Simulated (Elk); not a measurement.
# AlRh (P1) in Elk: convergence with rgkmax

Aim: find how far rgkmax must go before the results for AlRh settle, at PBEsol. This setting moves, with any that are tied to it; all else stays.

Everything below comes from runs of Elk 11.2.3 (patched build). Logs are shortened: lines on timing, memory, paths and dates and some standing lists are left out, and cuts for length are marked.

### Step 1. The cell of the first run

The typed cell holds 2 atoms: a = 2.977 Å, b = 2.977 Å, c = 2.977 Å, α = 90.00°, β = 90.00°, γ = 90.00°.

The cell comes from a database or a generator and needn't be the stable form of this composition.

The cell isn't the ideal one: atoms moved at random, drawn with an rms of 0.1 Å.

### Step 2. With rgkmax 4

Input file elk.in:

```
tasks
  0

xctype
  22

rgkmax
  4

gmaxvr
  14.0

lmaxapw
  10

lmaxo
  10

nrmtscf
  1.5

nempty
  8

epspot
  1e-06

epsengy
  1e-05

maxscl
  120

stype
  3

swidth
  0.001837466

tforce
  .true.

sppath
  './'

avec
  5.62632405299 0.00000000000 0.00000000000
  0.00000000000 5.62632405299 0.00000000000
  0.00000000000 0.00000000000 5.62632405299

atoms
  2
  'Rh.in'
  1
  0.5029240000 0.5091240000 0.4986310000   0.000 0.000 0.000
  'Al.in'
  1
  0.0061560000 -0.0106130000 0.0219660000   0.000 0.000 0.000

ngridk
  7 7 7
```

Input file Rh.in:

```
 'Rh'                                       : spsymb
 'rhodium'                                  : spname
  -45.0000                                  : spzn
   187585.2511                              : spmass
  0.298142E-06    2.4400    45.1320    600    : rminsp, rmt, rmaxsp, nrmt
  15                                        : nstsp
   1   0   1   2.00000  T                   : nsp, lsp, ksp, occsp, spcore
   2   0   1   2.00000  T
   2   1   1   2.00000  T
   2   1   2   4.00000  T
   3   0   1   2.00000  T
   3   1   1   2.00000  T
   3   1   2   4.00000  T
   3   2   2   4.00000  T
   3   2   3   6.00000  T
   4   0   1   2.00000  F
   4   1   1   2.00000  F
   4   1   2   4.00000  F
   4   2   2   4.00000  F
   4   2   3   4.00000  F
   5   0   1   1.00000  F
   1                                        : apword
    0.1500   0  F                           : apwe0, apwdm, apwve
   0                                        : nlx
   6                                        : nlorb
   0   2                                    : lorbl, lorbord
    0.1500   0  F                           : lorbe0, lorbdm, lorbve
    0.1500   1  F
   1   2                                    : lorbl, lorbord
    0.1500   0  F                           : lorbe0, lorbdm, lorbve
    0.1500   1  F
   2   2                                    : lorbl, lorbord
    0.1500   0  F                           : lorbe0, lorbdm, lorbve
    0.1500   1  F
   0   2                                    : lorbl, lorbord
    0.1500   0  F                           : lorbe0, lorbdm, lorbve
   -3.0301   0  T
   1   2                                    : lorbl, lorbord
    0.1500   0  F                           : lorbe0, lorbdm, lorbve
   -1.8089   0  T
   2   2                                    : lorbl, lorbord
    0.1500   0  F                           : lorbe0, lorbdm, lorbve
   -0.2190   0  T
```

Input file Al.in:

```
 'Al'                                       : spsymb
 'aluminium'                                : spname
  -13.0000                                  : spzn
   49184.33496                              : spmass
  0.554700E-06    2.0700    55.3437    400    : rminsp, rmt, rmaxsp, nrmt
   6                                        : nstsp
   1   0   1   2.00000  T                   : nsp, lsp, ksp, occsp, spcore
   2   0   1   2.00000  T
   2   1   1   2.00000  F
   2   1   2   4.00000  F
   3   0   1   2.00000  F
   3   1   1   1.00000  F
   1                                        : apword
    0.1500   0  F                           : apwe0, apwdm, apwve
   0                                        : nlx
  4    : nlorb
   0   2                                    : lorbl, lorbord
    0.1500   0  F                           : lorbe0, lorbdm, lorbve
    0.1500   1  F
   1   2                                    : lorbl, lorbord
    0.1500   0  F                           : lorbe0, lorbdm, lorbve
    0.1500   1  F
   1   2                                    : lorbl, lorbord
    0.1500   0  F                           : lorbe0, lorbdm, lorbve
   -2.5562   0  T
   2   2
    0.3000   0  F
    0.3000   1  F
```

Potentials or basis: APW+lo.

Run with:

```sh
OMP_NUM_THREADS=2 elk
```

Wall time 2.3 min (2 threads of Arm Neoverse V1, shared host); peak memory 0.11 GiB.

What came out:

| Quantity | Value |
| --- | --- |
| Free energy | -136736.7974 eV |
| Largest force | 1.135 eV/Å |
| Band gap on the k mesh | none (metal or under the smearing width) |
| Density of states at the Fermi level | 0.84 states/eV per cell |

### Step 3. With rgkmax 5

elk.in: that of step 2 with these lines changed.

```diff
@@ -7,3 +7,3 @@
 rgkmax
-  4
+  5
```

Rh.in is that of step 2.

Al.in is that of step 2.

Potentials or basis: APW+lo.

Run with:

```sh
OMP_NUM_THREADS=2 elk
```

Wall time 2.3 min (2 threads of Arm Neoverse V1, shared host); peak memory 0.12 GiB.

What came out:

```yaml
Free_energy: -136743.0338 eV
Largest_force: 0.651 eV/Å
Band_gap_on_the_k_mesh: none (metal or under the smearing width)
Density_of_states_at_the_Fermi_level: 0.39 states/eV per cell
```

### Step 4. With rgkmax 6

elk.in: that of step 3 with these lines changed.

```diff
@@ -7,3 +7,3 @@
 rgkmax
-  5
+  6
```

Rh.in is that of step 3.

Al.in is that of step 3.

Run with:

```sh
OMP_NUM_THREADS=2 elk
```

It took 2.4 min on 2 threads of Arm Neoverse V1, shared host; peak memory 0.13 GiB.

What came out:

```yaml
Free_energy: -136745.5498 eV
Largest_force: 0.618 eV/Å
Band_gap_on_the_k_mesh: none (metal or under the smearing width)
Density_of_states_at_the_Fermi_level: 0.43 states/eV per cell
```

### Step 5. With rgkmax 7

elk.in: that of step 4 with these lines changed.

```diff
@@ -7,3 +7,3 @@
 rgkmax
-  6
+  7
```

Rh.in is that of step 4.

Al.in is that of step 4.

Run with:

```sh
OMP_NUM_THREADS=2 elk
```

It took 2.6 min on 2 threads of Arm Neoverse V1, shared host; peak memory 0.13 GiB.

Results:

| Quantity | Value |
| --- | --- |
| Free energy | -136746.2311 eV |
| Largest force | 0.623 eV/Å |
| Band gap on the k mesh | none (metal or under the smearing width) |
| Density of states at the Fermi level | 0.43 states/eV per cell |

### Step 6. With rgkmax 8

elk.in: that of step 5 with these lines changed.

```diff
@@ -7,3 +7,3 @@
 rgkmax
-  7
+  8
```

Rh.in is that of step 5.

Al.in is that of step 5.

Potentials or basis: APW+lo.

Run with:

```sh
OMP_NUM_THREADS=2 elk
```

Wall time 2.9 min (2 threads of Arm Neoverse V1, shared host); peak memory 0.14 GiB.

Results:

```yaml
Free_energy: -136746.3761 eV
Largest_force: 0.623 eV/Å
Band_gap_on_the_k_mesh: none (metal or under the smearing width)
Density_of_states_at_the_Fermi_level: 0.43 states/eV per cell
```

### Step 7. With rgkmax 9

elk.in: that of step 6 with these lines changed.

```diff
@@ -7,3 +7,3 @@
 rgkmax
-  8
+  9
```

Rh.in is that of step 6.

Al.in is that of step 6.

Run with:

```sh
OMP_NUM_THREADS=2 elk
```

It took 3.7 min on 2 threads of Arm Neoverse V1, shared host; peak memory 0.16 GiB.

Results:

```
Free energy                          : -136746.4051 eV
Largest force                        : 0.621 eV/Å
Band gap on the k mesh               : none (metal or under the smearing width)
Density of states at the Fermi level : 0.43 states/eV per cell
```

### Step 8. With rgkmax 10

elk.in: that of step 7 with these lines changed.

```diff
@@ -7,3 +7,3 @@
 rgkmax
-  9
+  10
```

Rh.in is that of step 7.

Al.in is that of step 7.

Run with:

```sh
OMP_NUM_THREADS=2 elk
```

Run time: 4.9 min. Hardware: 2 threads of Arm Neoverse V1, shared host; peak memory 0.17 GiB.

Results (log left out):

```yaml
Free_energy: -136746.4103 eV
Largest_force: 0.620 eV/Å
Band_gap_on_the_k_mesh: none (metal or under the smearing width)
Density_of_states_at_the_Fermi_level: 0.43 states/eV per cell
```

### Step 9. With rgkmax 11

elk.in: that of step 8 with these lines changed.

```diff
@@ -7,3 +7,3 @@
 rgkmax
-  10
+  11
```

Rh.in is that of step 8.

Al.in is that of step 8.

Potentials or basis: APW+lo.

Run with:

```sh
OMP_NUM_THREADS=2 elk
```

INFO.OUT:

```text
┌─────────────────────────┐
│ Elk code version 11.2.3 │
└─────────────────────────┘

All units are atomic (Hartree, Bohr, etc.)

┌─────────────────────────────────────────────────┐
│ Ground-state run starting from atomic densities │
└─────────────────────────────────────────────────┘

Lattice vectors :
   5.626324053       0.000000000       0.000000000
   0.000000000       5.626324053       0.000000000
   0.000000000       0.000000000       5.626324053

Reciprocal lattice vectors :
   1.116747853       0.000000000       0.000000000
   0.000000000       1.116747853       0.000000000
   0.000000000       0.000000000       1.116747853

Unit cell volume      :    178.1042268
Brillouin zone volume :    1.392725023

Muffin-tin inner radius fraction :   0.1000000000E-01

Nuclei treated as point charges

Species : 1 (Rh)
 parameters loaded from : Rh.in
 name : rhodium
 nuclear charge    :   -45.00000000
 electronic charge :    45.00000000
 atomic mass :    187585.2511
 muffin-tin radius :    2.440000000
 number of radial points in muffin-tin :    897
 inner part over the whole radius :   0.9960716136E-02
 number on inner part of muffin-tin    :    644
 approximate nuclear radius :   0.8524867730E-04
 number of mesh points to nuclear radius :    334
 atomic positions (lattice), magnetic fields (Cartesian) :
  1 :   0.00000000  0.00000000  0.00000000    0.00000000  0.00000000  0.00000000

Species : 2 (Al)
 parameters loaded from : Al.in
 name : aluminium
 nuclear charge    :   -13.00000000
 electronic charge :    13.00000000
 atomic mass :    49184.33496
[... 166 lines left out ...]

┌──────────────────┐
│ Loop number : 17 │
└──────────────────┘

Energies :
 Fermi                       :     0.44295291343150
 sum of occupied eigenvalues :     -2977.9320021867
 electron kinetic            :      5227.6747574043
 core electron kinetic       :      5014.2651788865
 Coulomb                     :     -10098.179486188
 Coulomb potential           :     -8002.3148282912
 nuclear-nuclear             :     -636.38173247894
 electron-nuclear            :     -10936.555472382
 Madelung                    :     -6097.0220720426
 xc potential                :     -203.29193129979
 exchange                    :     -151.52019569885
 correlation                 :     -3.3128398065074
 electron entropic           :    -0.14171338814871E-03
 total energy                :     -5025.3379060027
[... 9 lines left out ...]
Charges :
 core                        :    32.00000000
 valence                     :    26.00000000
 interstitial                :    3.064710072
 muffin-tins (core leakage)
  species : 1 (Rh)
   atom 1                    :    43.84679757     ( -0.1079606704E-05)
  species : 2 (Al)
   atom 1                    :    11.08849236     (  0.9622810826E-03)
 total in muffin-tins        :    54.93528993
 total calculated charge     :    57.99903933
 total charge                :    58.00000000
 error                       :   0.9606726301E-03

RMS change in Kohn-Sham potential (target) :   0.8557653362E-08 (  0.1000000000E-05)
Absolute change in total energy (target)   :   0.7527462003E-05 (  0.1000000000E-04)

Convergence targets achieved

┌──────────────────┐
│ Loop number : 18 │
└──────────────────┘

Energies :
 Fermi                       :     0.44295289941594
 sum of occupied eigenvalues :     -2977.9320027912
 electron kinetic            :      5227.6747568228
 core electron kinetic       :      5014.2651786231
 Coulomb                     :     -10098.179486126
 Coulomb potential           :     -8002.3148282575
 nuclear-nuclear             :     -636.38173247894
 electron-nuclear            :     -10936.555472316
 Madelung                    :     -6097.0220719973
 xc potential                :     -203.29193135650
 exchange                    :     -151.52019569737
 correlation                 :     -3.3128398065709
 electron entropic           :    -0.14171338749329E-03
 total energy                :     -5025.3379065205
[... 9 lines left out ...]
Charges :
 core                        :    32.00000000
 valence                     :    26.00000000
 interstitial                :    3.064710073
 muffin-tins (core leakage)
  species : 1 (Rh)
   atom 1                    :    43.84679757     ( -0.1079604637E-05)
  species : 2 (Al)
   atom 1                    :    11.08849236     (  0.9622810880E-03)
 total in muffin-tins        :    54.93528993
 total calculated charge     :    57.99903933
 total charge                :    58.00000000
 error                       :   0.9606726373E-03

┌──────────────────────────────┐
│ Self-consistent loop stopped │
└──────────────────────────────┘

Warning : core states of species 2 leak from the muffin-tin :   0.9622810880E-03

Wrote STATE.OUT

Warning : forces can be off the total's slope at a low rgkmax or by a GGA

Forces :
 species :    1 (Rh)
  atom :    1
   Hellmann-Feynman          :     0.02385471   -0.14084850    0.16761963
   IBS                       :    -0.02256689    0.13308015   -0.15848060
   total force               :     0.00128782   -0.00776834    0.00913903
   total magnitude           :     0.01206348
 species :    2 (Al)
  atom :    1
   Hellmann-Feynman          :     0.00261036   -0.01596059    0.01888491
   IBS                       :    -0.00389819    0.02372893   -0.02802394
   total force               :    -0.00128782    0.00776834   -0.00913903
   total magnitude           :     0.01206348
```

stdout:

```text
┌─────────────────────────────────┐
│ Elk code version 11.2.3 started │
└─────────────────────────────────┘

Info(readinput): the functional depends on the density's gradient
 twice the muffin-tin radial points are taken where nrmtscf is not given

┌──────────────────┐
│ Current task : 0 │
└──────────────────┘

Info(findsymcrys): atomic basis shift (lattice) :
  0.4970760000      0.4908760000      0.5013690000
See GEOMETRY.OUT for new atomic positions

┌──────────────────┐
│ Elk code stopped │
└──────────────────┘
```

Wall time 7.7 min (2 threads of Arm Neoverse V1, shared host); peak memory 0.19 GiB.

What came out:

```
Free energy                          : -136746.4108 eV
Largest force                        : 0.620 eV/Å
Band gap on the k mesh               : none (metal or under the smearing width)
Density of states at the Fermi level : 0.43 states/eV per cell
```

### Step 10. Summary

| rgkmax | energy less the tightest run, at zero smearing (meV/atom) | largest force (eV/Å) | SCF cycles | CPU time (s) | peak memory (GiB) |
| --- | --- | --- | --- | --- | --- |
| 4 | 4807.42 | 1.135 | 17 | 270 | 0.11 |
| 5 | 1688.37 | 0.651 | 16 | 270 | 0.12 |
| 6 | 430.49 | 0.618 | 16 | 300 | 0.13 |
| 7 | 89.83 | 0.623 | 16 | 310 | 0.13 |
| 8 | 17.33 | 0.623 | 16 | 350 | 0.14 |
| 9 | 2.87 | 0.621 | 17 | 450 | 0.16 |
| 10 | 0.25 | 0.620 | 17 | 590 | 0.17 |
| 11 | 0.00 | 0.620 | 18 | 930 | 0.19 |

Against the tightest run, the energy stays within 1 meV/atom from 10 on; the largest force stays within 0.005 eV/Å from 6 on. The tightest run that finished is the yardstick and may itself not be fully converged.

Caveats: forces at this basis size can be off by some per cent; some core charge leaks from the spheres.
